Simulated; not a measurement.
The system is AlAs.

```
As Al
1.0
     0.00000    2.83040    2.83040
     2.83040    0.00000    2.83040
     2.83040    2.83040    0.00000
As Al
1 1
Cartesian
  4.2456 4.2456 4.2456
  0.0000 0.0000 0.0000
```

Base run:

| Property | Result |
| --- | --- |
| Program | unnamed code |
| Functional | revPBE |
| Potentials or basis | built-in PAW |
| Cutoff | 420 eV (not typed: the program's choice for these potentials) |
| k mesh | 8 × 8 × 8 |
| Occupations | fermi-dirac, width 0.05 eV |
| Spin | no spin polarisation |

Its results: band gap on the k mesh 1.50 eV, indirect (least direct gap 2.15 eV); pressure 3.8 GPa.

Task: The run is repeated on the same cell with these changes: functional from revPBE to LDA; spin from no spin polarisation to spin-orbit coupling, no magnetisation; potential files from those of the base run to others of the same set. What comes out?

Result: Band gap on the k mesh 1.25 eV, indirect (least direct gap 1.75 eV); pressure -1.2 GPa.

Several settings changed at once, so the effect can't be laid on one alone.

Caveats: the PAW data sets come from PBE, with cores solved anew for the run's functional, which leaves a small shift of forces and pressure.

Wall time of the runs with 2 atoms in the input: revPBE band structure, 3.9 s; LDA band structure with spin-orbit coupling, 16 s. They ran on 2 threads of Arm Neoverse V2. This isn't a like-for-like benchmark. The hosts were shared with other jobs. The program was a development build.
